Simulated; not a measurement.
GaN (started from an entry of an open crystallographic database) at its r2SCAN geometry, run at 4 levels of theory. Spin-unpolarised throughout; all numbers are computed.

The DDH-PBE0 input:
```yaml
crystal:
  lattice:
    - [0.0, 2.1085153661, 2.1085153661]
    - [2.1085153661, 0.0, 2.1085153661]
    - [2.1085153661, 2.1085153661, 0.0]
  atoms:
    - { symbol: Ga, position: [0.5, 0.5, 0.5] }
    - { symbol: "N", position: [0.0, 0.0, 0.0] }
  host: atoms
kpoints:
  mp_grid: { grid: [8, 8, 8] }
  band_path:
    path:
      - [0.0, 0.0, 0.0]
      - [0.5, 0.0, 0.5]
      - [0.625, 0.25, 0.625]
      - [0.375, 0.375, 0.75]
      - [0.5, 0.5, 0.5]
      - [0.5, 0.25, 0.75]
      - [0.0, 0.174479, -0.177083]
      - [0.0, 0.5, 0.5]
    npoints: 1
hamiltonian:
  xc:
    exchange: pbe
    correlation: pbe
    exx: { coeff: inverse_dielectric }
scf:
  occupations: { method: fixed }
  n_extra_bands: 4
output:
  forces: true
  stress: true
  eigenvalues: true
```

Main results, then, where recorded, the levels near the gap in eV from the Fermi energy (columns number the bands from 0), one row a point of the path (Γ, X, U, K, L, W, K–Γ (0.53), X):
```
Crystal: 2 atoms, lattice volume = 18.748 Å³
Symmetry: 48 space group operations
Space group: Fm-3m (ITA 225)
```
```
ε∞ on k-mesh 4×4×4 of a primitive cell: xx 8.0888, yy 8.0888, zz 8.0888; 3/Tr ε∞, of that cell with its empty space = 0.1236283965077813
Basis set: ecut = 420 eV, 339 PW (Γ)
Bands: 13, of which v1, the nominal top of the filled ones, is band 9 counted from 1 (8 counted from 0)
k-points: 29 of 512
hybrid outer 1: dexx = +1.681e-3 eV, tail = 3.21e-6 eV
hybrid outer 2: dexx = +4.785e-8 eV, tail = 8.84e-9 eV, Δε = 8.12e-4 eV
Free energy (F): -4167.219900 eV
Fermi energy:    12.720405 eV
--- Stress (GPa, compression-positive) ---
        3.216397       0.000000       0.000000
        0.000000       3.216397       0.000000
        0.000000       0.000000       3.216397
  P = ⅓ Tr σ = 3.2164 GPa (32.164 kbar)
```
```tsv
band_5	band_6	band_7	band_8	band_9	band_10	band_11
-15.139	-0.501	-0.501	-0.501	3.293	15.765	15.765
-11.842	-7.471	-3.164	-3.164	1.608	8.757	13.410
-12.264	-6.458	-5.952	-2.201	4.252	10.146	12.567
-12.264	-6.458	-5.952	-2.201	4.252	10.146	12.567
-14.937	-8.647	-0.167	-0.167	5.706	10.273	10.273
-12.075	-5.610	-5.610	-4.727	6.297	11.171	11.591
-14.913	-4.912	-2.325	0.033	7.173	10.142	11.129
-11.842	-7.471	-3.164	-3.164	1.608	8.757	13.410
```

The DDH-PBE0 gap is indirect, 1.58 eV (K–Γ (0.53 of the way from K) to X), below the direct gap of 3.79 eV at Γ.

PBE0. Against the first input these blocks differ (the band path and keys that only write files left aside):
```yaml
hamiltonian:
  xc: pbe0
```
(crystal.host left out)

```
Basis set: ecut = 420 eV, 339 PW (Γ)
Bands: 13, of which v1, the nominal top of the filled ones, is band 9 counted from 1 (8 counted from 0)
k-points: 29 of 512
hybrid outer 1: dexx = +1.343e-2 eV, tail = 3.62e-5 eV
hybrid outer 2: dexx = +5.975e-7 eV, tail = 2.54e-8 eV, Δε = 3.67e-3 eV
Free energy (F): -4167.551047 eV
Fermi energy:    12.125709 eV
--- Stress (GPa, compression-positive) ---
       -1.632008       0.000000       0.000000
        0.000000      -1.632008       0.000000
        0.000000       0.000000      -1.632008
  P = ⅓ Tr σ = -1.6320 GPa (-16.320 kbar)
```
```tsv
band_5	band_6	band_7	band_8	band_9	band_10	band_11
-16.358	-0.500	-0.500	-0.500	4.335	16.896	16.896
-12.682	-7.783	-3.281	-3.281	2.630	9.717	14.849
-13.103	-6.737	-6.150	-2.286	5.315	11.316	13.923
-13.103	-6.737	-6.150	-2.286	5.315	11.316	13.923
-15.690	-9.003	-0.182	-0.182	6.719	11.431	11.431
-12.910	-5.852	-5.852	-4.825	7.454	12.420	12.831
-16.078	-5.087	-2.424	0.037	8.344	11.380	12.273
-12.682	-7.783	-3.281	-3.281	2.630	9.717	14.849
```

With PBE0 the valence top lies at K–Γ (0.53 of the way from K) and the conduction bottom at X, 2.59 eV higher; the smallest vertical gap, at Γ, is 4.84 eV. At this geometry PBE0 finds -1.6 GPa, compression counted positive: its own equilibrium volume is smaller. (The program warns that its thresholds are loose for a hybrid's stress.)

r2SCAN0. Against the first input these blocks differ (the band path and keys that only write files left aside):
```yaml
hamiltonian:
  xc: r2scan0
```
(crystal.host left out)

```
Basis set: ecut = 500 eV, 531 PW (Γ)
Bands: 13, of which v1, the nominal top of the filled ones, is band 9 counted from 1 (8 counted from 0)
k-points: 29 of 512
hybrid outer 1: dexx = +7.137e-3 eV, tail = 1.95e-5 eV
hybrid outer 2: dexx = +2.496e-7 eV, tail = 1.60e-8 eV, Δε = 2.63e-3 eV
Free energy (F): -4174.063620 eV
Fermi energy:    11.966336 eV
--- Stress (GPa, compression-positive) ---
       -6.151648       0.000000       0.000000
        0.000000      -6.151648       0.000000
        0.000000       0.000000      -6.151648
  P = ⅓ Tr σ = -6.1516 GPa (-61.516 kbar)
```
```tsv
band_5	band_6	band_7	band_8	band_9	band_10	band_11
-16.717	-0.492	-0.492	-0.492	4.737	17.388	17.388
-13.103	-7.826	-3.313	-3.313	3.024	10.178	15.603
-13.540	-6.775	-6.149	-2.308	5.723	11.857	14.614
-13.540	-6.775	-6.149	-2.308	5.723	11.857	14.614
-16.197	-9.041	-0.191	-0.191	7.196	11.939	11.939
-13.351	-5.887	-5.887	-4.784	7.859	12.977	13.443
-16.442	-5.117	-2.435	0.039	8.814	11.921	12.842
-13.103	-7.826	-3.313	-3.313	3.024	10.178	15.603
```

The r2SCAN0 gap is indirect, 2.98 eV (K–Γ (0.53 of the way from K) to X), below the direct gap of 5.23 eV at Γ. The mean pressure is -6.2 GPa (compression positive), so r2SCAN0 would shrink the cell's volume. (The program warns that its thresholds are loose for a hybrid's stress.)

**Question.** In the first input these blocks are replaced (the band path and keys that only write files left aside):
```yaml
hamiltonian:
  xc: hf
```
(crystal.host left out)
What comes out?

**Answer.**
```
Basis set: ecut = 420 eV, 339 PW (Γ)
Bands: 13, of which v1, the nominal top of the filled ones, is band 9 counted from 1 (8 counted from 0)
k-points: 29 of 512
hybrid outer 1: dexx = +6.969e-1 eV, tail = 7.04e-3 eV
hybrid outer 2: dexx = +5.326e-4 eV, tail = 5.34e-5 eV, Δε = 6.24e-2 eV
hybrid outer 3: dexx = +4.770e-6 eV, tail = 2.68e-7 eV, Δε = 3.78e-3 eV
hybrid outer 4: dexx = +1.106e-8 eV, tail = 3.64e-9 eV, Δε = 2.07e-4 eV, ΔF = 2.10e-29 eV/Å
Free energy (F): -4122.016046 eV
Fermi energy:    9.777796 eV
--- Stress (GPa, compression-positive) ---
       -3.382718       0.000000       0.000000
        0.000000      -3.382718       0.000000
        0.000000       0.000000      -3.382718
  P = ⅓ Tr σ = -3.3827 GPa (-33.827 kbar)
```
```tsv
band_5	band_6	band_7	band_8	band_9	band_10	band_11
-23.297	-0.479	-0.479	-0.479	11.584	24.315	24.315
-17.113	-9.130	-3.812	-3.812	9.563	16.404	23.877
-17.505	-7.915	-6.932	-2.660	12.382	18.872	22.472
-17.505	-7.915	-6.932	-2.660	12.382	18.872	22.472
-19.796	-10.531	-0.261	-0.261	13.725	18.944	18.944
-17.304	-6.864	-6.864	-5.109	14.811	20.459	20.741
-21.455	-5.771	-2.801	0.056	15.971	19.319	19.776
-17.113	-9.130	-3.812	-3.812	9.563	16.404	23.877
```
The Hartree-Fock gap is indirect, 9.51 eV (K–Γ (0.53 of the way from K) to X), below the direct gap of 12.06 eV at Γ. The mean pressure is -3.4 GPa (compression positive), so Hartree-Fock would shrink the cell's volume. (The program warns that its thresholds are loose for a hybrid's stress.)

Totals of different functionals can't be compared.

The runs are scalar-relativistic, without spin-orbit coupling.

The meshes of the hybrids are coarse, so their gaps aren't converged to the digits shown.

Timing: 8 timed runs behind this (inputs of 2 atoms) needed 0.93 to 68 s of wall time each (median 34 s), on 2 threads of Arm Neoverse V1. For example: PBE band structure, 0.93 s; PBE relaxation, 4.7 s; r2SCAN relaxation, 5.3 s; PBE0 single point, 50 s; r2SCAN0 single point, 68 s. Launch command: `dft run input.yaml --threads 2 --pin off --max-ram 2211MiB --backend cpu --events-out ev --progress --plain --runs-dir out`. Each time covers all that its run computed. The machines were shared, so the times are rough. The program was a development build.
